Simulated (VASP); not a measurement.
# TiSi (Amm2) in VASP: single point with PBE

Aim: the single point of TiSi with PBE.

Everything below comes from runs of VASP 6.6.1. Logs are shortened: lines on timing, memory, paths and dates and some standing lists are left out, and cuts for length are marked.

## Step 1: The structure

Symmetry: Amm2, No. 38, orthorhombic system. The conventional cell has a = 3.799 Å, b = 3.613 Å, c = 4.279 Å, α = 90.00°, β = 90.00°, γ = 90.00°. Ti (site symmetry mm2) is surrounded by 8 Si at 2.62 to 2.90 Å and 4 Ti at 2.80 Å. Around Si (site symmetry mm2) lie 8 Ti at 2.62 to 2.90 Å and 4 Si at 2.80 Å.

The cell comes from a database or a generator and needn't be the stable form of this composition.

## Step 2: Single point, PBE

INCAR

```
SYSTEM = TiSi
PREC = Accurate
ENCUT = 450
EDIFF = 1E-6
ISMEAR = 0
SIGMA = 0.02
LREAL = .False.
LASPH = .True.
NELM = 60
ALGO = Normal
ISIF = 2
LWAVE = .False.
LCHARG = .False.
GGA = PE
NBANDS = 15
```

KPOINTS

```
Automatic mesh
0
Gamma
  4 5 5
  0 0 0
```

POSCAR

```
TiSi
1.0
    3.7989490000      0.0000000000      0.0000000000
    0.0000000000      1.8066970000      2.1394810000
    0.0000000000     -1.8066970000      2.1394810000
Ti Si
1 1
Direct
    0.0000000000      0.0448360000      0.0448360000
    0.5000000000      0.5566640000      0.5566640000
```

Potentials or basis: VASP PAW PBE potentials, release 64 (Ti_sv_GW, Si_GW).

Run with:

```console
$ cat potpaw_PBE.64/Ti_sv_GW/POTCAR potpaw_PBE.64/Si_GW/POTCAR > POTCAR
$ mpirun -np 1 vasp_std > vasp.out
```

OUTCAR:

```text
SYSTEM = TiSi
   PREC = Accurate
   ENCUT = 450
   EDIFF = 1E-6
   ISMEAR = 0
   LREAL = .False.
   LASPH = .True.
   NELM = 60
   ISIF = 2
   GGA = PE

 ion  position               nearest neighbor table
   1  0.000  0.045  0.045-   2 2.62   2 2.62   2 2.62   2 2.62   2 2.82   2 2.82   2 2.90   2 2.90

   2  0.500  0.557  0.557-   1 2.62   1 2.62   1 2.62   1 2.62   1 2.82   1 2.82   1 2.90   1 2.90

  LATTYP: Found a base centered orthorhombic cell.
 ALAT       =     3.6133940000
 B/A-ratio  =     1.1841946934
 C/A-ratio  =     1.0513519976

  Lattice vectors:

 A1 = (   0.0000000000,   1.8066970000,  -2.1394810000)
 A2 = (   0.0000000000,   1.8066970000,   2.1394810000)
 A3 = (   3.7989490000,   0.0000000000,   0.0000000000)

Analysis of symmetry for initial positions (statically):
=====================================================================
 Subroutine PRICEL returns:
 Original cell was already a primitive cell.

 Routine SETGRP: Setting up the symmetry group for a
 base centered orthorhombic supercell.

 Subroutine GETGRP returns: Found  4 space group operations
 (whereof  4 operations were pure point group operations)
 out of a pool of  8 trial point group operations.

The static configuration has the point symmetry C_2v.

Analysis of symmetry for dynamics (positions and initial velocities):
=====================================================================
 Subroutine PRICEL returns:
 Original cell was already a primitive cell.

 Routine SETGRP: Setting up the symmetry group for a
 base centered orthorhombic supercell.

 Subroutine GETGRP returns: Found  4 space group operations
 (whereof  4 operations were pure point group operations)
 out of a pool of  8 trial point group operations.

The dynamic configuration has the point symmetry C_2v.

 Subroutine INISYM returns: Found  4 space group operations
 (whereof  4 operations are pure point group operations),
 and found     1 'primitive' translations

----------------------------------------------------------------------------------------

                                     Primitive cell

  volume of cell :      29.3689

  direct lattice vectors                    reciprocal lattice vectors
     3.798949000  0.000000000  0.000000000     0.263230699  0.000000000  0.000000000
     0.000000000  1.806697000  2.139481000     0.000000000  0.276748121  0.233701538
     0.000000000 -1.806697000  2.139481000     0.000000000 -0.276748121  0.233701538

  length of vectors
     3.798949000  2.800273736  2.800273736     0.263230699  0.362223593  0.362223593

  position of ions in fractional coordinates (direct lattice)
     0.000000000  0.044836000  0.044836000
[... 88 lines left out ...]
   PSTRESS=    0.0 pullay stress
   NELECT =      16.0000    total number of electrons
   NUPDOWN=      -1.0000    fix difference up-down
   EMIN   =  10.00;   EMAX   =-10.00  energy-range for DOS
   EFERMI =   0.00;   METHOD = LEGACY
   ISMEAR =     0;   SIGMA  =   0.02  broadening in eV -4-tet -1-fermi 0-gaus
   EFERMI_NEDOS =   21; number of points for ismear=-14 and -15
   IALGO  =     38    algorithm
   IMIX   =      4    mixing-type and parameters
     AMIX     =   0.40;   BMIX     =  1.00
     AMIX_MAG =   1.60;   BMIX_MAG =  1.00
  volume/ion in A,a.u.               =      14.68        99.10
  Fermi-wavevector in a.u.,A,eV,Ry     =   1.337065  2.526686 24.323706  1.787742
  Thomas-Fermi vector in A             =   2.465642
   LORBIT       =      0    0 simple, 1 ext, 2 COOP (PROOUT), +10 PAW based schemes
   GGA     = PE    functional components
   LHFCALC =     F    Hartree Fock is set to
   AEXX    =    0.0000 exact exchange contribution
   IVDW    =     0    specifies the selected vdW correction
   LEPSILON=     F    determine dielectric tensor
   LRPA    =     F    only Hartree local field effects (RPA)
 non-spin polarized calculation
 Gauss-broadening in eV      SIGMA  =   0.02
  energy-cutoff  :      450.00
  volume of cell :       29.37
 maximum number of plane-waves:       648
 NGX is ok and might be reduce to    28
   NGX = 13   NGY =  9   NGZ =  9

 number of electron      15.9999998 magnetization

 Free energy of the ion-electron system (eV)
  ---------------------------------------------------
  ext. energy  EPLUGINS =         0.00000000
  ---------------------------------------------------
  free energy    TOTEN  =       -16.46637461 eV

  energy without entropy =      -16.46479845  energy(sigma->0) =      -16.46558653

 E-fermi :   9.6121     XC(G=0): -11.7161

 val. band max:        9.6079036902   @ k =   0.0000   0.4000   0.2000
 cond. band min:       9.6529952653   @ k =   0.0000   0.4000   0.4000
 fundamental gap:      0.0450915751
 Fermi energy:         9.6121265830

 k-point     1 :       0.0000    0.0000    0.0000
  band No.  band energies     occupation
      1     -46.9604      2.00000
      2     -23.3601      2.00000
      3     -22.9732      2.00000
      4     -22.8695      2.00000
      5      -1.8771      2.00000
      6       7.3869      2.00000
      7       8.1704      2.00000
      8       8.6585      2.00000
      9      11.3710      0.00000
     10      12.0942      0.00000
     11      12.5482      0.00000
     12      14.9289      0.00000
     13      15.7832      0.00000
     14      16.1554      0.00000
[... 401 lines left out ...]
      2     -23.3610      2.00000
      3     -23.2907      2.00000
      4     -23.2732      2.00000
      5       3.3962      2.00000
      6       6.0107      2.00000
      7       6.7697      2.00000
      8       8.4763      2.00000
      9      11.1361      0.00000
     10      11.7979      0.00000
     11      12.0125      0.00000
     12      12.6859      0.00000
     13      14.9471      0.00000
     14      14.9498      0.00000
     15      16.4179      0.00000

 [... further k-points ...]
[... 5 lines left out ...]
  --------------------------------------------------------------------------------------
  -------------------------------------------------------------------------------------
  Total       -0.5071006      0.1869687      0.4766535      0.0000000      0.0000000      0.0000000
  in kB      -27.6641609     10.1998125     26.0031615      0.0000000      0.0000000      0.0000000
  external PRESSURE =       2.8462710 kB  Pullay stress =       0.0000000 kB

 VOLUME and BASIS-vectors are now :
 -----------------------------------------------------------------------------
  energy-cutoff  :      450.00
  volume of cell :       29.37
      direct lattice vectors                 reciprocal lattice vectors
     3.798949000  0.000000000  0.000000000     0.263230699  0.000000000  0.000000000
     0.000000000  1.806697000  2.139481000     0.000000000  0.276748121  0.233701538
     0.000000000 -1.806697000  2.139481000     0.000000000 -0.276748121  0.233701538

 POSITION                                       TOTAL-FORCE (eV/Angst)
 -----------------------------------------------------------------------------------
      0.00000      0.00000      0.19185         0.000000      0.000000      0.043856
      1.89947      0.00000      2.38194         0.000000      0.000000     -0.043856
 -----------------------------------------------------------------------------------
    total drift:                               -0.000000     -0.000000      0.000811

  FREE ENERGIE OF THE ION-ELECTRON SYSTEM (eV)
  ---------------------------------------------------
  free  energy   TOTEN  =       -16.4663746116 eV

  energy  without entropy=      -16.4647984478  energy(sigma->0) =      -16.46558653
```

OSZICAR:

```text
N       E                     dE             d eps       ncg     rms          rms(c)
DAV:   1     0.828209223188E+02    0.82821E+02   -0.78197E+03  1046   0.114E+03
DAV:   2    -0.151746094881E+02   -0.97996E+02   -0.91281E+02  1276   0.413E+02
DAV:   3    -0.199383614590E+02   -0.47638E+01   -0.46278E+01  1334   0.808E+01
DAV:   4    -0.200070907542E+02   -0.68729E-01   -0.68523E-01  1084   0.835E+00
DAV:   5    -0.200090381504E+02   -0.19474E-02   -0.19456E-02  1207   0.146E+00    0.962E+00
DAV:   6    -0.169029888870E+02    0.31060E+01   -0.10076E+01  1472   0.583E+01    0.490E+00
DAV:   7    -0.165191618079E+02    0.38383E+00   -0.12852E+00  1400   0.256E+01    0.169E+00
DAV:   8    -0.165272965933E+02   -0.81348E-02   -0.28292E-01  1430   0.102E+01    0.162E+00
DAV:   9    -0.164664021133E+02    0.60894E-01   -0.73856E-02  1401   0.671E+00    0.174E-01
DAV:  10    -0.164679805142E+02   -0.15784E-02   -0.39417E-03  1318   0.821E-01    0.338E-01
DAV:  11    -0.164665079925E+02    0.14725E-02   -0.67306E-04  1464   0.636E-01    0.102E-01
DAV:  12    -0.164663866365E+02    0.12136E-03   -0.16328E-04  1477   0.229E-01    0.310E-02
DAV:  13    -0.164663767605E+02    0.98760E-05   -0.20036E-05  1350   0.825E-02    0.123E-02
DAV:  14    -0.164663746358E+02    0.21247E-05   -0.36251E-06  1146   0.424E-02    0.313E-03
DAV:  15    -0.164663746116E+02    0.24248E-07   -0.12533E-06   672   0.143E-02
   1 F= -.16466375E+02 E0= -.16465587E+02  d E =-.157616E-02
```

Run time: 6.7 s. Hardware: 1 thread of Intel Xeon 6975P-C (Granite Rapids), shared host; peak memory 0.14 GiB.

Results:

| Quantity | Value |
| --- | --- |
| Free energy | -16.4664 eV |
| Pressure | 0.3 GPa |
| Largest force | 0.044 eV/Å |
| Band gap on the k mesh | none (metal or under the smearing width) |

Forces in eV/Å, atoms in the order of the input:
```
Ti   0.000  0.000  0.044
Si   0.000  0.000 -0.044
```

Stress tensor (GPa, compression positive):
```
-2.77  0.00  0.00
 0.00  1.02  0.00
 0.00  0.00  2.60
```

Levels at points of the mesh, in eV from the Fermi level:
```
           k point  band 6  band 7  band 8  band 9  band 10  band 11
(0.00, 0.00, 0.00)   -2.23   -1.44   -0.95    1.76     2.48     2.94
(0.50, 0.00, 0.00)   -6.30   -0.66    0.71    0.75     1.87     3.03
```

Caveat: the k mesh is coarse (spacing up to 0.46 Å⁻¹), so the values aren't converged; the cutoff is under 1.25 times the usual one of these potentials, so pressure, stress and relaxed cells hold a basis-set (Pulay) error.

## Step 3: For comparison

An earlier run on the cell as given: functional PBEsol; potentials or basis VASP PAW PBE potentials, release 64 (Ti_sv, Si); cutoff 520 eV; k mesh 7 × 10 × 10; occupations fermi-dirac, width 0.05 eV; no spin polarisation.

- Pressure: -4.4 GPa
- Largest force: 0.042 eV/Å
- Band gap on the k mesh: none (metal or under the smearing width)
